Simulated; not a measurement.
An input for K2ZnH8N4

```yaml
crystal:
  lattice:
    - [6.93209, 0.0, 0.0]
    - [3.266874, 6.751368, 0.0]
    - [0.824459, 2.398237, 7.724727]
  atoms:
    - { symbol: K, position: [0.748262, 0.502388, 0.860617] }
    - { symbol: K, position: [0.251738, 0.497612, 0.139383] }
    - { symbol: K, position: [0.693605, 0.574204, 0.312441] }
    - { symbol: K, position: [0.306395, 0.425796, 0.687559] }
    - { symbol: Zn, position: [0.776644, 0.106756, 0.234974] }
    - { symbol: Zn, position: [0.223356, 0.893244, 0.765026] }
    - { symbol: H, position: [0.919535, 0.798783, 0.916194] }
    - { symbol: H, position: [0.080465, 0.201217, 0.083806] }
    - { symbol: H, position: [0.904216, 0.833535, 0.712766] }
    - { symbol: H, position: [0.095784, 0.166465, 0.287234] }
    - { symbol: H, position: [0.515863, 0.102193, 0.051251] }
    - { symbol: H, position: [0.484137, 0.897807, 0.948749] }
    - { symbol: H, position: [0.713568, 0.112059, 0.937027] }
    - { symbol: H, position: [0.286432, 0.887941, 0.062973] }
    - { symbol: H, position: [0.683419, 0.164499, 0.521756] }
    - { symbol: H, position: [0.316581, 0.835501, 0.478244] }
    - { symbol: H, position: [0.486645, 0.140316, 0.459334] }
    - { symbol: H, position: [0.513355, 0.859684, 0.540666] }
    - { symbol: H, position: [0.903577, 0.207053, 0.646619] }
    - { symbol: H, position: [0.096423, 0.792947, 0.353381] }
    - { symbol: H, position: [0.905719, 0.744381, 0.452363] }
    - { symbol: H, position: [0.094281, 0.255619, 0.547637] }
    - { symbol: "N", position: [0.987514, 0.245984, 0.183816] }
    - { symbol: "N", position: [0.012486, 0.754016, 0.816184] }
    - { symbol: "N", position: [0.598788, 0.192776, 0.010809] }
    - { symbol: "N", position: [0.401212, 0.807224, 0.989191] }
    - { symbol: "N", position: [0.575136, 0.225596, 0.419013] }
    - { symbol: "N", position: [0.424864, 0.774404, 0.580987] }
    - { symbol: "N", position: [0.956662, 0.786694, 0.329026] }
    - { symbol: "N", position: [0.043338, 0.213306, 0.670974] }
kpoints:
  mp_grid: { grid: [5, 5, 4] }
scf:
  occupations: { method: fermi_dirac, width: 0.02 }
  algorithm: direct_min
hamiltonian:
  xc: pbe
  pseudopotentials: { kind: paw }
output:
  forces: true
  stress: true
  populations: true
  efg:
    quadrupole_moments_barn: { K: 0.0603, Zn: 0.122, H: 0.00285783, "N": 0.02044 }
    contact_densities: true
```

```sh
dft run input.yaml --threads 1 --pin off --max-ram 3072MiB --backend cpu --events-out ev --progress --plain --runs-dir out
```

**Question.** What happens when this input is run?

**Answer.** It stops for lack of memory under the cap. The program says:

```
Error: memory limit exceeded: the `scf loop` phase needs 3.41 GiB against the run's memory maximum of 3.00 GiB; largest carriers: free-energy minimisation 2.38 GiB, wavefunctions 0.47 GiB, unmodelled-tail allowance 0.28 GiB, ion tables 0.07 GiB, eigensolver slots 0.04 GiB …
```

Against a sound input the change was `scf.algorithm`: not typed → direct_min.

With the sound settings the run converges and gives V_zz (10²¹ V/m²) K1 -0.93 (η 0.53), K3 1.56 (η 0.66), Zn -1.12 (η 0.96), H7 3.58 (η 0.11), H9 3.70 (η 0.09), H11 3.59 (η 0.10), among others; a site carries the number of its first atom in the input.
